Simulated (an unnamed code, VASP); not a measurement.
## GaP in VASP and in the unnamed code

The input INCAR:

```
  ALGO = Fast
  EDIFF = 1E-6
  ENCUT = 520
  GGA = PE
  ISIF = 2
  ISMEAR = 0
  LASPH = T
  LCHARG = T
  LELF = T
  LREAL = F
  LVHAR = T
  LWAVE = F
  NBANDS = 26
  NELM = 100
  PREC = Accurate
  SIGMA = 0.05
```

Contents of KPOINTS:

```
k-points
0
Gamma
  9 9 4
```

POSCAR

```
GaP
1.0
    3.8811120725      0.0000000000      0.0000000000
   -1.9405560363      3.3611416497      0.0000000000
    0.0000000000      0.0000000000      6.3936801415
Ga P
2 2
Direct
    0.6666666667      0.3333333333      0.4921300753
    0.3333333333      0.6666666667      0.9921300753
    0.6666666667      0.3333333333      0.8740497024
    0.3333333333      0.6666666667      0.3740497024
```

Input for the unnamed code:

```yaml
crystal:
  lattice:
    - [3.8811120725, 0.0, 0.0]
    - [-1.9405560363, 3.3611416497, 0.0]
    - [0.0, 0.0, 6.3936801415]
  atoms:
    - { symbol: Ga, position: [0.6666666667, 0.3333333333, 0.4921300753] }
    - { symbol: Ga, position: [0.3333333333, 0.6666666667, 0.9921300753] }
    - { symbol: P, position: [0.6666666667, 0.3333333333, 0.8740497024] }
    - { symbol: P, position: [0.3333333333, 0.6666666667, 0.3740497024] }
basis:
  ecutwfc: 420
kpoints:
  mp_grid: { grid: [9, 9, 4] }
hamiltonian:
  xc: pbe
scf:
  occupations: { method: gaussian, width: 0.05 }
output:
  forces: true
  stress: true
  eigenvalues: true
```

Change from the starting cell: all Ga atoms moved -0.050 Å, as atom 1 along Cartesian [0 0 1].

Alike in both runs: task single point; functional PBE; k mesh 9 × 9 × 4; occupations gaussian, width 0.05 eV; no spin polarisation.

|  | VASP | unnamed code |
| --- | --- | --- |
| version | VASP 6.6.1 | unnamed code |
| potentials or method | VASP PAW PBE potentials, release 64 (Ga_d, P) | scalar-relativistic, plane waves, PAW |
| plane-wave cutoff (eV) | 520 | 420 |
| valence electrons in the cell | 36 | 36 |

|  | VASP | unnamed code | unnamed code less VASP |
| --- | --- | --- | --- |
| gap on the k mesh at the Fermi level (eV) | 1.17 | 1.18 | +0.001 |
| least direct gap on the mesh (eV) | 1.17 | 1.18 | +0.001 |
| pressure (GPa) | 0.3 | 0.2 | -0.09 |
| largest component of the traceless stress (GPa) | 1.29 | 1.31 | +0.025 |
| rms of the force components (eV/Å) | 0.243 | 0.244 | +0.0018 |

Atom by atom the forces differ by 0.002 eV/Å (rms over components).

Caveats: an odd mesh through Γ misses points on the zone boundary, where band edges often lie.
